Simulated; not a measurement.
Input and command of a plane-wave DFT calculation:

```yaml
crystal:
  lattice:
    - [-4.7713290765, 0.0, 0.0]
    - [-2.3856645382, -4.13209219, 0.0]
    - [-5.3679837774, -3.0992068789, 8.8618003312]
  atoms:
    - { symbol: Al, position: [-0.283876875, -0.283876875, 0.68125] }
    - { symbol: Al, position: [0.424473125, 0.424473125, 0.18125] }
    - { symbol: Al, position: [-0.138051875, -0.138051875, 0.93125] }
    - { symbol: Al, position: [0.570298125, 0.570298125, 0.43125] }
    - { symbol: Al, position: [0.0607617335, 0.0607617335, 0.2217522774] }
    - { symbol: Al, position: [0.3524117335, 0.3524117335, 0.7217522774] }
    - { symbol: Al, position: [0.0798345165, 0.0798345165, 0.6407477226] }
    - { symbol: Al, position: [0.7881845165, 0.7881845165, 0.1407477226] }
    - { symbol: O, position: [0.6653878925, 0.2775588996, 0.7937778014] }
    - { symbol: O, position: [0.3737378925, -0.0140911004, 0.2937778014] }
    - { symbol: O, position: [0.8630373504, 0.1883724731, 0.0687221986] }
    - { symbol: O, position: [0.1546873504, 0.4800224731, 0.5687221986] }
    - { symbol: O, position: [0.1883724731, 0.4752083575, 0.0687221986] }
    - { symbol: O, position: [0.4800224731, -0.2331416425, 0.5687221986] }
    - { symbol: O, position: [-0.0477762231, 0.6653878925, 0.7937778014] }
    - { symbol: O, position: [0.6605737769, 0.3737378925, 0.2937778014] }
    - { symbol: O, position: [0.2775588996, -0.0477762231, 0.7937778014] }
    - { symbol: O, position: [-0.0140911004, 0.6605737769, 0.2937778014] }
    - { symbol: O, position: [0.4752083575, 0.8630373504, 0.0687221986] }
    - { symbol: O, position: [-0.2331416425, 0.1546873504, 0.5687221986] }
basis:
  ecutwfc: 420
kpoints:
  mp_grid: { grid: [6, 6, 3] }
hamiltonian:
  xc: lda
scf:
  occupations: { method: gaussian, width: 0.05 }
output:
  forces: true
  stress: true
  eigenvalues: true
```

```bash
dft run input.yaml --threads 2 --pin off --max-ram 5120MiB --backend cpu --events-out ev --progress --plain --runs-dir out
```

Processor: Intel(R) Xeon(R) Platinum 8259CL CPU @ 2.50GHz (Skylake/Cascade Lake), 2 threads, on a host shared with other jobs.

Task: How long does it run, and how much memory does it take?

Result: About 47 s on 2 threads of Intel(R) Xeon(R) Platinum 8259CL CPU @ 2.50GHz (Skylake/Cascade Lake), with other jobs on the host, peak memory 0.78 GiB. It solves 68 bands at 56 k points (the mesh reduced by the symmetry that the task leaves, which can be less than the crystal's) with about 3385 plane waves, in 8 SCF iterations.
